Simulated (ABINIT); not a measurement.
# HfS in ABINIT: the effect of Hubbard term

Crystal: HfS.

```
Hf S
1.0
     3.38520    0.00000    0.00000
    -1.69260    2.93167    0.00000
     0.00000    0.00000    3.42924
Hf S
1 1
Cartesian
  0.0000 0.0000 0.0000
  1.6926 0.9772 1.7146
```

The cell comes from a database or a generator and needn't be the stable form of this composition.

Alike in all runs:

| Item | Value |
| --- | --- |
| Program | ABINIT 10.8.3 (patched build) |
| Task | single point |
| Functional | PBE |
| Potentials or basis | JTH PAW PBE v2.0 |
| Cutoff | 544 eV |
| k mesh | 9 × 9 × 8 |
| Occupations | fermi-dirac, width 0.05 eV |
| Spin | no spin polarisation |
| Double counting (usepawu) | 1 |
| Fine-grid cutoff | 1088.46 eV |

```csv
Hubbard term,pressure (GPa)
Hf d U = 0 eV,1.7
Hf d U = 2 eV,?
Hf d U = 4 eV,8.7
Hf d U = 6 eV,12.3
Hf d U = 8 eV,15.9
```

Problem. What does the run with Hubbard term Hf d U = 2 eV give?

Solution. Pressure 5.2 GPa.

Worked out: A straight line through the other rows of the pressure, of slope 1.77 GPa per eV, gives 5.2 GPa, against the run's 5.2.

Caveats: U without spin polarisation on a metal has little footing.

Timing: 5 timed runs behind this (PBE+U single point; inputs of 2 atoms) took 23 to 25 s of wall time each (median 23 s), on one thread of Arm Neoverse V1. Launch command: `abinit run.abi > log 2>&1`. The hosts were shared with other jobs.
